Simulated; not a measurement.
Something may be wrong with this calculation of MgAl2C2.

File input.yaml:

```yaml
crystal:
  lattice:
    - [3.377, 0.0, 0.0]
    - [-1.6885, 2.9245677886, 0.0]
    - [0.0, 0.0, 5.817]
  atoms:
    - { symbol: Al, position: [0.6666666667, 0.3333333333, 0.6227] }
    - { symbol: Al, position: [0.3333333333, 0.6666666667, 0.3773] }
    - { symbol: Mg, position: [0.0, 0.0, 0.0] }
    - { symbol: C, position: [0.6666666667, 0.3333333333, 0.2654] }
    - { symbol: C, position: [0.3333333333, 0.6666666667, 0.7346] }
hamiltonian:
  xc: r2scan
  pseudopotentials: { kind: paw }
  hubbard: { sites: [{ species: Mg, l: p, u_eff: -5.0 }] }
kpoints:
  mp_grid: { grid: [9, 9, 5] }
scf:
  occupations: { method: fermi_dirac, width: 0.05 }
  max_iter: 60
output:
  forces: true
  stress: true
  eigenvalues: true
relax:
  f_tol: 0.01
  max_steps: 40
  cell: { stress_tol: 0.05 }
```

Potentials or basis: built-in PAW.

The run is started by

```bash
$ dft run input.yaml --threads 2 --pin off --max-ram 5632MiB --backend cpu --events-out ev --progress --plain --runs-dir out
```

Output:

```text
Warning: RAYON_NUM_THREADS=2 ignored (pool sized by the plan → 2); use --threads N
The last accepted step is kept in <dir> (removed where the run ends without a failure and the disk answers)
Al: projections on atomic orbitals take those of the free atom [Ne] 3s2 3p1, of charge +0.00 (hamiltonian.pseudopotentials.projection_atoms); the dataset's partial waves leave at most 3.3e-8 of an orbital's norm unspanned inside its sphere
Mg: projections on atomic orbitals take those of the free atom [He] 2s2 2p6 3s2, of charge +0.00 (hamiltonian.pseudopotentials.projection_atoms); the dataset's partial waves leave at most 2.0e-8 of an orbital's norm unspanned inside its sphere
Mg: the file doesn't list 3p, so it is added from the neutral free atom; the dataset's partial waves leave at most 1.8e-2 of an orbital's norm unspanned inside its sphere
C: projections on atomic orbitals take those of the free atom [He] 2s2 2p2, of charge +0.00 (hamiltonian.pseudopotentials.projection_atoms); the dataset's partial waves leave at most 3.7e-9 of an orbital's norm unspanned inside its sphere
Engine: dft, aarch64-unknown-linux-gnu
Pseudopotentials: kind: paw
Pseudopotential: Al, paw, valence charge 3, recommended cutoff 500 eV (meta_gga), Al.paw
Pseudopotential: Mg, paw, valence charge 10, recommended cutoff 500 eV (meta_gga), Mg.paw
Pseudopotential: C, paw, valence charge 4, recommended cutoff 500 eV (meta_gga), C.paw
Functional definition: r2SCAN
[... 135 lines left out ...]
  atom   5  C     -0.00000000     0.00000000    -0.00012607
  max |Σ_I F_I| component: 2.08e-17 eV/Å
--- Stress (GPa, compression-positive) ---
        0.011742       0.000000       0.000000
        0.000000       0.011742       0.000000
        0.000000       0.000000      -0.002629
  P = ⅓ Tr σ = 0.0070 GPa (0.070 kbar)
[... 5 lines left out ...]
Occupation matrices written to <dir>
--- Relaxed structure (6 steps of the walk, 6 accepted, 1 SCFs on fresh bases) ---
  F+E_penalty+E_count = -3513.80817859 eV   max|allowed force component| = 1.208e-3 eV/Å   (the final SCF, on the basis selected at the relaxed cell)
  cell:  # Å, volume = 57.0969 Å³
    - [3.3819473076940074, -5.8502537057631424e-33, -3.2859183205756346e-18]
    - [-1.6909736538470037, 2.928852282723399, 1.6429591602878206e-18]
    - [-5.660108638058408e-18, 5.8794130415680944e-33, 5.7643266202691565]
  atoms:
    - { symbol: Al, position: [0.6666666666666666, 0.33333333333333337, 0.6506901602677355] }
    - { symbol: Al, position: [0.33333333333333337, 0.6666666666666667, 0.34930983973226476] }
    - { symbol: Mg, position: [9.680235648442489e-34, 3.4298692497919094e-34, 1.4910808629678948e-20] }
    - { symbol: C, position: [0.6666666666666666, 0.33333333333333337, 0.2706301748274716] }
    - { symbol: C, position: [0.33333333333333337, 0.6666666666666667, 0.7293698251725286] }
```

Task: Diagnose the run.

Result: Self-consistency was reached. The input holds a flaw that was put in on purpose: an enormous or negative U (hamiltonian.hubbard = {"sites": [{"species": "Mg", "l": "p", "u_eff": -5.0}]}). The program doesn't stop on it, so the numbers can't be trusted though the run ends normally.

Run time: the r2SCAN cell relaxation behind this (5 atoms in its input) needed 31 s of wall time on 2 threads of Arm Neoverse V1, with a peak memory of 0.54 GiB. The host was shared, so the time is rough. The program was a development build.
